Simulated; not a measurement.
## CuAu: the effect of functional

CuAu:

```
Au Cu
1.0
     2.86588    0.00000    0.00000
     0.00000    2.86588    0.00000
     0.00000    0.00000    3.75727
Au Cu
1 1
Direct
  0.00000 0.00000 0.00000
  0.50000 0.50000 0.50000
```

The cell isn't the ideal one: volume scaled by 1.06.

Alike in all runs:

```yaml
Program: an electronic-structure code
Task: single point
Potentials_or_basis: all-electron LAPW, scalar-relativistic
Cutoff: 259 eV (chosen from the basis error)
Basis_error_allowed: 0.001 eV/atom
k_mesh: 9 × 9 × 7
Occupations: fermi-dirac, width 0.05 eV
Spin: no spin polarisation
```

| functional | pressure (GPa) |
| --- | --- |
| LDA | -16.1 |
| PBEsol | ? |
| r2SCAN | -8.2 |

Problem. What does the run with functional PBEsol give?

Solution. Pressure -11.4 GPa.

Cost: 3 timed runs behind this (inputs of 2 atoms) needed 24 to 29 s of wall time each, on one thread of Arm Neoverse V2. The hosts were shared, so the times are rough. The program was a development build.
